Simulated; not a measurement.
**As2O3 with an O vacancy: gradients before and after relaxing the atoms**

Start: a cell of As2O3 (space group Fd-3m) built from an entry of the Crystallography Open Database (COD), with all atoms left at the host's positions.

```yaml
crystal:
  lattice:
    - [0.00000, 5.53672, 5.53672]
    - [5.53672, 0.00000, 5.53672]
    - [5.53672, 5.53672, 0.00000]
  atoms:
    - { symbol: As, position: [0.39721, 0.39721, 0.39721] }
    - { symbol: As, position: [0.44163, 0.85279, 0.85279] }
    - { symbol: As, position: [0.39721, 0.39721, 0.80837] }
    - { symbol: As, position: [0.85279, 0.44163, 0.85279] }
    - { symbol: As, position: [0.80837, 0.39721, 0.39721] }
    - { symbol: As, position: [0.85279, 0.85279, 0.85279] }
    - { symbol: As, position: [0.39721, 0.80837, 0.39721] }
    - { symbol: As, position: [0.85279, 0.85279, 0.44163] }
    - { symbol: O, position: [0.32740, 0.67260, 0.32740] }
    - { symbol: O, position: [0.57740, 0.92260, 0.92260] }
    - { symbol: O, position: [0.67260, 0.32740, 0.67260] }
    - { symbol: O, position: [0.57740, 0.92260, 0.57740] }
    - { symbol: O, position: [0.32740, 0.32740, 0.67260] }
    - { symbol: O, position: [0.92260, 0.57740, 0.92260] }
    - { symbol: O, position: [0.67260, 0.67260, 0.32740] }
    - { symbol: O, position: [0.32740, 0.67260, 0.67260] }
    - { symbol: O, position: [0.57740, 0.57740, 0.92260] }
    - { symbol: O, position: [0.67260, 0.32740, 0.32740] }
    - { symbol: O, position: [0.92260, 0.92260, 0.57740] }
```

Atoms are numbered from 1 in the order listed; like atoms form one site, named after its first atom.

The numbers come from a DFT calculation (PBE, plane waves and PAW, scalar-relativistic, collinear spin, 420 eV cutoff, Γ-centred 3×3×3 k-points, Fermi–Dirac smearing 0.01 eV). Start moments as typed (μB): 0 0 0 0.5 0 0 0 0.5 0 0 0 0 0 0 0 0 0 0 0 by atom.

The largest force at the start is 1.8 eV/Å. Relaxing the ions at fixed cell moves them by 0.295 Å at most (atom 8, As) and 0.115 Å rms.

```csv
site,atom,moved (Å),first shell before,first shell after,V_zz before (10²¹ V/m²),η before
As1,1,0.076,3 O at 1.79 Å,3 O at 1.80–1.83 Å,-27.9,0.01
As2,2,0.089,3 O at 1.79 Å,3 O at 1.82–1.84 Å,-28.1,0.13
As3,3,0.017,3 O at 1.79 Å,3 O at 1.82–1.83 Å,-28.2,0.01
As4,4,0.295,"2 O at 1.79 Å, angle 98°","2 O at 1.84 Å, 1 As at 2.63 Å; also 2 O at 2.99 Å",22.2,0.95
O9,9,0.055,"2 As at 1.79 Å, angle 129°","2 As at 1.83 Å, angle 127°",11.85,0.62
O10,10,0.111,"2 As at 1.79 Å, angle 129°","2 As at 1.84 Å, angle 128°",11.87,0.64
O12,12,0.046,"2 As at 1.79 Å, angle 129°","2 As at 1.82–1.84 Å, angle 121°",11.68,0.66
O16,16,0.043,"2 As at 1.79 Å, angle 129°","2 As at 1.82 Å, angle 127°",11.95,0.65
O18,18,0.110,"2 As at 1.79 Å, angle 129°","2 As at 1.80 Å, angle 127°",12.40,0.62
```

Q: How do the gradients change?

A: 

| site | atom | V_zz after | η after | change of V_zz |
| --- | --- | --- | --- | --- |
| As1 | 1 | -26.0 | 0.09 | +1.94 |
| As2 | 2 | -27.3 | 0.08 | +0.84 |
| As3 | 3 | -25.9 | 0.03 | +2.24 |
| As4 | 4 | -30.2 | 0.55 | – |
| O9 | 9 | 11.52 | 0.75 | -0.33 |
| O10 | 10 | 11.70 | 0.73 | -0.17 |
| O12 | 12 | 11.47 | 0.88 | -0.21 |
| O16 | 16 | 11.59 | 0.85 | -0.36 |
| O18 | 18 | 12.18 | 0.79 | -0.22 |

The largest change of V_zz along a kept axis is on As3, from -28.2 to -25.9. The whole tensor moves most on As4, by 11.00 along its most changed direction. In per cent, |V_zz| changes by -8 to -3 on As, -3 to -1 on O (all sites that start above 0.5, bar those whose gradient vanishes or changes sign or whose main axis turns by over 40°). Where |V_zz| stays above 0.1 and the axes keep their order, η moves most on O12, from 0.66 to 0.88. On As4 the largest principal value lies along another axis in the second run, so the two V_zz can't be compared directly. The host's own positions weren't relaxed first, so part of the change far from the defect can be the host's relaxation.

The defect repeats with the cell of 19 atoms, so it feels its images: sites between two images don't show the values beside a lone defect, and zeros or small values of η there can come from the images' arrangement. As and O carry a gradient in the pure host already, so the values there aren't the defect's effect alone. The start moments die out, and the run ends without spin.
Before: The cell keeps the host's lattice, where the PBE pressure is 6 GPa. The neighbours have not yet relaxed around the defect (largest force 1.8 eV/Å), so a real crystal will differ.

Timing: of two timed runs behind this (inputs of 19 atoms), the shorter took 1.9 min of wall time and the longer 5.6 min, on one thread of Intel Xeon Platinum 8259CL (Skylake/Cascade Lake). Launch command: `dft run input.yaml --threads 1 --pin off --max-ram 3072MiB --backend cpu --events-out ev --progress --plain --runs-dir out`. The machines were shared with other jobs. The program was a development build.
